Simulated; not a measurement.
**CuPd: the effect of target pressure**

CuPd:

```
Pd Cu
1.0
     1.35458    0.78207    4.21895
    -1.35458    0.78207    4.21895
     0.00000   -1.56413    4.21895
Pd Cu
1 1
Direct
  0.50000 0.50000 0.50000
  0.00000 0.00000 0.00000
```

The cell comes from a database or a generator and needn't be the stable form of this composition.

Alike in all runs:

* Program: an electronic-structure code
* Task: relaxation of cell and atoms
* Functional: PBEsol
* Potentials or basis: built-in PAW
* Cutoff: 420 eV (not typed: the program's choice for these potentials)
* k mesh: 11 × 11 × 11
* Occupations: fermi-dirac, width 0.05 eV
* Spin: no spin polarisation

Each run relaxes the cell or the atoms first.

| target pressure | relaxed volume (Å³/atom) |
| --- | --- |
| 0 GPa | 13.10 |
| 2 GPa | ? |
| 5 GPa | 12.78 |
| 10 GPa | 12.49 |
| 20 GPa | 12.02 |
| 30 GPa | 11.64 |

Q: What does the run with target pressure 2 GPa give?

A: Relaxed volume 12.96 Å³/atom.

Worked out: In Murnaghan's law V^(-B') rises as a straight line in P. The other rows fit best with B' = 4.8, V0 = 13.10 Å³/atom and B0 = 188 GPa, which gives 12.96 Å³/atom at 2 GPa, against the run's 12.96.

Caveats: the plane-wave basis is chosen anew once the cell has moved, so the energies of steps on either side of that aren't comparable; the PAW data sets come from PBE, with cores solved anew for the run's functional, which leaves a small shift of forces and pressure.

Run times: 6 timed runs behind this (PBEsol cell relaxation; inputs of 2 atoms) needed 13 to 22 s of wall time each (median 16 s), on 2 threads of Arm Neoverse V2. Launch command: `dft run input.yaml --threads 2 --pin off --max-ram 5632MiB --backend cpu --events-out ev --progress --plain --runs-dir out`. The hosts were shared with other jobs. The program was a development build.
